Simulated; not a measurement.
Runs of the program on Br. It takes space group Cmce (No. 64, orthorhombic). Conventional cell: a = 6.726 Å, b = 4.645 Å, c = 8.702 Å, α = 90.00°, β = 90.00°, γ = 90.00°. Br (site symmetry m) is surrounded by 1 Br at 2.29 Å.

| level | gap on the mesh (eV) | pressure (GPa) | largest force (eV/Å) |
| --- | --- | --- | --- |
| PBE | (c) | (d) | 0.87 |
| PBEsol | (b) | (a) | 0.72 |
| LDA | 1.76 | -1.2 | 0.69 |
| r2SCAN | 2.23 | 0.7 | 0.59 |

Alike in all rows: task band structure; potentials or basis all-electron LAPW, scalar-relativistic; no spin polarisation; cell as given; k mesh 7 × 7 × 3; cutoff (eV) 319; smearing fermi-dirac 0.05 eV; basis error allowed 0.002 eV/atom.

Question: Fill in the values left out.

Answer: (a) 0.1; (b) 1.85; (c) 1.91; (d) 1.8.

A k mesh can miss the band edges, and the runs leave out spin-orbit coupling on Br.

Time and hardware: 4 timed runs behind this (inputs of 4 atoms) took 51 to 55 s of wall time each, on 2 threads of Arm Neoverse V2. The hosts were shared, so the times are rough. The program was a development build.
